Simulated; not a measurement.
# YN: single point with PBE

The system is YN.

```
CELL_PARAMETERS angstrom
0.00000 2.64799 2.64799
2.64799 0.00000 2.64799
2.64799 2.64799 0.00000
ATOMIC_POSITIONS crystal
Y 0.00000 0.00000 0.00000
N 0.25000 0.25000 0.25000
```

The cell comes from a database or a generator and needn't be the stable form of this composition.

* Program: an electronic-structure code
* Task: single point
* Functional: PBE
* Potentials or basis: built-in PAW
* Cutoff: 420 eV (not typed: the program's choice for these potentials)
* k mesh: 9 × 9 × 9
* Occupations: fermi-dirac, width 0.05 eV
* Spin: no spin polarisation

```
Pressure               : -1.1 GPa
Band gap on the k mesh : 2.10 eV, indirect (least direct gap 2.32 eV)
```

Levels at points of the mesh, in eV from the valence-band top:
| k point | band 6 | band 7 | band 8 | band 9 | band 10 | band 11 |
| --- | --- | --- | --- | --- | --- | --- |
| (0.00, 0.00, 0.00) | -1.44 | -1.44 | -1.44 | 2.10 | 5.47 | 5.47 |

It took 2.8 s on 2 threads of AMD EPYC (Zen 3), on a shared host, peak memory 0.33 GiB.

Caveat: odd divisions of the mesh miss points on the zone boundary, where band edges often lie, so the gap on the mesh can be too wide. A k mesh can miss the band edges.
